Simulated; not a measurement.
ZnSiP2:

```xyz
8
Lattice="-2.6867 2.6867 5.2300 2.6867 -2.6867 5.2300 2.6867 2.6867 -5.2300" Properties=species:S:1:pos:R:3 pbc="T T T"
Zn    0.0000    2.6867    2.6150
Zn    0.0000    0.0000    0.0000
P     1.3434   -1.2504    3.9225
P     1.3434    3.9371   -1.3075
P     1.2504    1.3434    6.5375
P     1.4363    1.3434    1.3075
Si    2.6867    0.0000    2.6150
Si    0.0000    0.0000    5.2300
```

The cell is a database's computed one.

Base run:

```yaml
Program: an electronic-structure code
Functional: PBE0
Potentials_or_basis: built-in PAW
Cutoff: 420 eV
Density_cutoff: 1680 eV
k_mesh: 6 × 6 × 6
Occupations: fixed
Spin: no spin polarisation
```

Its results: band gap on the k mesh 2.65 eV, direct; largest force 0.146 eV/Å.

The run is repeated on the same cell with these changes: functional from PBE0 to HSE06; level from pbe0 to hse06. What comes out?

Band gap on the k mesh 1.99 eV, direct; largest force 0.148 eV/Å.

Caveats: the PAW data sets come from PBE, with cores solved anew for the run's functional, which leaves a small shift of forces and pressure.

Not every run made on this cell is shown here.

Wall-clock times with 8 atoms in the input: PBE0 band structure, 2.2 min; HSE06 band structure, 2.3 min. They ran on one NVIDIA H100 GPU, with 2 threads of AMD EPYC 7R13 (Zen 3). Each time covers all that its run computed. The hosts were shared with other jobs. The program was a development build.
